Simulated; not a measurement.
A run of the program is set up as follows.

input.yaml

```yaml
crystal:
  lattice:
    - [3.62337525, 0.0, 0.0]
    - [0.0, 3.62337525, 0.0]
    - [0.0, 0.0, 5.01288594]
  atoms:
    - { symbol: Co, position: [0.5, 0.5, 0.0], spin: 3.5 }
    - { symbol: Co, position: [0.0, 0.0, 0.0], spin: 3.5 }
    - { symbol: S, position: [0.0, 0.5, 0.2349051] }
    - { symbol: S, position: [0.5, 0.0, 0.7650949] }
hamiltonian:
  xc: pbe
  pseudopotentials: { kind: paw }
magnetization:
  spin_polarized: true
kpoints:
  mp_grid: { grid: [7, 7, 6] }
scf:
  occupations: { method: fermi_dirac, width: 0.05 }
output:
  forces: true
  stress: true
  eigenvalues: true
```

Potentials or basis: built-in PAW.

The run is started by

```sh
$ dft run input.yaml --threads 2 --pin off --max-ram 5120MiB --backend cpu --events-out ev --progress --plain --runs-dir out
```

**Question.** Estimate the net moment.

**Answer.** 0.95 μB per cell.

**Question.** Estimate the absolute moment.

**Answer.** 0.99 μB per cell.

**Question.** What does it give for the pressure?

**Answer.** 3.1 GPa.

**Question.** What does it give for the band gap on the k mesh?

**Answer.** None (metal or under the smearing width).

Forces in eV/Å, atoms in the order of the input:
```
Co   0.000  0.000  0.000
Co   0.000  0.000  0.000
S    0.000  0.000  0.408
S    0.000  0.000 -0.408
```

With open d or f shells a metallic result of PBE can be an artefact of self-interaction; +U or a hybrid may open a gap.

Timing: the PBE single point behind this (4 atoms in its input) took 8 s of wall time on 2 threads of Intel Xeon at 2.7 GHz, with a peak memory of 0.47 GiB. The host was shared, so the time is rough. The program was a development build.
